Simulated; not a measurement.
**RbBr: the effect of functional**

Crystal: RbBr.

```
CELL_PARAMETERS angstrom
0.00000 3.38068 3.38068
3.38068 0.00000 3.38068
3.38068 3.38068 0.00000
ATOMIC_POSITIONS crystal
Rb 0.00000 0.00000 0.00000
Br 0.50000 0.50000 0.50000
```

The cell isn't the ideal one: volume scaled by 0.96.

Alike in all runs:

| Quantity | Value |
| --- | --- |
| Program | unnamed code |
| Task | single point |
| Potentials or basis | all-electron LAPW, scalar-relativistic |
| Cutoff | 123 eV (chosen from the basis error) |
| Basis error allowed | 0.001 eV/atom |
| k mesh | 7 × 7 × 7 |
| Occupations | fermi-dirac, width 0.05 eV |
| Spin | no spin polarisation |

Q: One run gave: gap on the mesh 4.05 eV; pressure -0.7 GPa. Which functional did it use?
A. r2SCAN
B. LDA
C. PBEsol

A: B.

```csv
functional,gap on the mesh (eV),pressure (GPa)
LDA,4.05,-0.7
PBEsol,4.31,0.6
r2SCAN,5.08,1.2
```

Caveats: an odd mesh through Γ misses points on the zone boundary, where band edges often lie (some runs).

Runs at the PBE level aren't shown here.

Wall-clock times with 2 atoms in the input: PBEsol single point, 5.2 s; LDA single point, 5.4 s; r2SCAN single point, 7.1 s. They ran on one thread of Arm Neoverse V1. The times give a sense of scale, and aren't a controlled comparison. The hosts were shared, so the times are rough. The program was a development build.
